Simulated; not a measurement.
# Charge transition levels of the Ni on the Zn site in ZnS, term by term

Computed with DFT PBE, scalar-relativistic, plane waves, PAW. (420 eV cutoff, 2×2×2 k-mesh, Gaussian smearing of 0.01 eV, collinear spin)

Host crystal, relaxed:

```
Zn S
1.0
     1.92310    1.11030    9.44929
    -1.92310    1.11030    9.44929
     0.00000   -2.22061    9.44929
Zn S
3 3
Direct
  0.99997 0.99997 0.99997
  0.22225 0.22225 0.22225
  0.44453 0.44453 0.44453
  0.08330 0.08330 0.08330
  0.52785 0.52785 0.52785
  0.30543 0.30543 0.30543
```

The Ni on the Zn site was set at (0.000, 0.000, 0.000) of the host cell, in a supercell of 30 sites (605 Å³), relaxed at fixed cell in each charge q, from a start with the atoms near it displaced at random. The host's Kohn–Sham gap is 2.06 eV and its static dielectric constant 9.3 (mean). For each charge: the supercell's free energy over the neutral one with q electrons exchanged at the valence band top, F(q) − F(0) + qE_v; the image-charge term; and the term that aligns the potential far from the defect with the host's.

```csv
q,F(q) − F(0) + qE_v (eV),image charge (eV),alignment (eV)
+1,-0.344,0.250,-0.042
0,0.000,0.000,0.000
-1,1.216,0.250,-0.061
```

Q: Add the terms and find the levels between neighbouring charges, ε(q/q′) = [A(q′) − A(q)]/(q − q′), with and without the two corrections.

A: A(q): -0.136 eV for +1, 0.000 eV for 0, 1.405 eV for -1.
| level | corrected (eV over E_v) | uncorrected (eV) |
| --- | --- | --- |
| (+1/0) | 0.14 | 0.34 |
| (0/-1) | 1.40 | 1.22 |

As a check, a point charge in a simple cubic cell of this volume has q²αe²/(2εL) = 0.260 q² eV (e² = 14.40 eV Å, α = 2.837, L = 8.46 Å); the shape of the real cell and the anisotropy of ε can change it somewhat. The term grows as q², so it pushes donor levels down and acceptor levels up.

Q: Which of these charges is lowest with the Fermi level at the valence band top, at mid-gap and at the conduction band bottom?

A: The line A(q) + qE_F that lies lowest gives the charge: +1 at E_F = 0.00 eV, 0 at E_F = 1.03 eV, -1 at E_F = 2.06 eV. In charge +1, -1 the cell has partly filled levels, from a carrier spread over the host's bands, a defect level that the small cell broadens into a band, or a degenerate defect level, so the levels beside it are doubtful. Charges beyond those computed could lie lower near the band edges.

Q: The neutral defect forms at 1.81 eV with atoms taken from and returned to the elements. What are the formation energies at those three Fermi levels, and what share of sites would hold the defect at 1200 K with E_F at mid-gap, if the host still stood at that temperature?

A: E_f = E_f(0) + A(q) + qE_F = 1.68, 1.81, 1.16 eV. In the dilute limit the share is exp(−E_f/k_BT) = exp(−1.811/0.1034) = 2.5×10⁻⁸, leaving out degeneracy and vibrational entropy. Both elements stand at their elemental potentials, a limit that the host or competing compounds often put out of reach. The small cell and the narrow Kohn–Sham gap leave errors of tenths of an eV or more, which change the share by orders of magnitude.

This form isn't the usual stable structure of the compound.

Cost: 7 of the runs behind this took 10 s to 2.2 min of wall time each (median 25 s), on 1 to 10 threads of various AMD EPYC, Arm Neoverse and Intel Xeon processors (where recorded). For example: PBE single point, 16 s on 4 threads; PBE relaxation (3 runs), 79 s to 2.2 min each on 4 threads. Launch command of the longest: `dft run input.yaml --threads 4 --pin off --max-ram 10240MiB --backend cpu --events-out ev --progress --plain --runs-dir out`. Each time covers all that its run computed. Some machines were shared, so the times are rough. The program was a development build.
